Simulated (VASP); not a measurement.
Input of a VASP 6.6.1 run:

File INCAR:

```
PREC = Accurate
ENCUT = 520
EDIFF = 1E-6
ISMEAR = -5
SIGMA = 0.05
LREAL = F
LASPH = T
NELM = 100
ALGO = Normal
ISIF = 2
LWAVE = F
LCHARG = F
GGA = PE
NBANDS = 47
```

The input KPOINTS:

```
Automatic mesh
0
Gamma
  5 5 5
```

The input POSCAR:

```
KCdN3O6
5.3343
    0.711311699754      0.410676001331      0.570427859944
   -0.711311699754      0.410676001331      0.570427859944
    0.000000000000     -0.821352002662      0.570427859944
Cd K O N
1 1 6 3
Direct
    0.1096000000      0.1096000000      0.1096000000
    0.6396000000      0.6396000000      0.6396000000
    0.1658000000      0.6846000000      0.3232000000
    0.6846000000      0.3232000000      0.1658000000
    0.3232000000      0.1658000000      0.6846000000
    0.1642000000      0.6814000000      0.9275000000
    0.6814000000      0.9275000000      0.1642000000
    0.9275000000      0.1642000000      0.6814000000
    0.1746000000      0.5631000000      0.1245000000
    0.5631000000      0.1245000000      0.1746000000
    0.1245000000      0.1746000000      0.5631000000
```

Potentials or basis: VASP PAW PBE potentials, release 64 (Cd, K_sv, O, N).

Command:

```bash
$ cat potpaw_PBE.64/Cd/POTCAR potpaw_PBE.64/K_sv/POTCAR potpaw_PBE.64/O/POTCAR potpaw_PBE.64/N/POTCAR > POTCAR
$ mpirun -np 1 vasp_std > vasp.out
```

Question: What does it give for the band gap on the k mesh?

Answer: 2.29 eV, indirect (least direct gap 2.30 eV).

Question: What does it give for the largest force?

Answer: 2.145 eV/Å.

Question: Predict the pressure.

Answer: 6.6 GPa.

Stress tensor (GPa, compression positive):
```
7.13 0.00 0.00
0.00 7.13 0.00
0.00 0.00 5.45
```

Caveat: the standard files for N, O and F lose accuracy on very short bonds; an odd mesh through Γ misses points on the zone boundary, where band edges often lie; forces of over 1 eV/Å show positions far from the minimum, so gaps and moduli don't describe the material at rest.

Cost: the PBE single point behind this (11 atoms in its input) needed 1.7 min of wall time on one MPI rank of AMD EPYC 9R45 (Zen 5). The host was shared with other jobs.
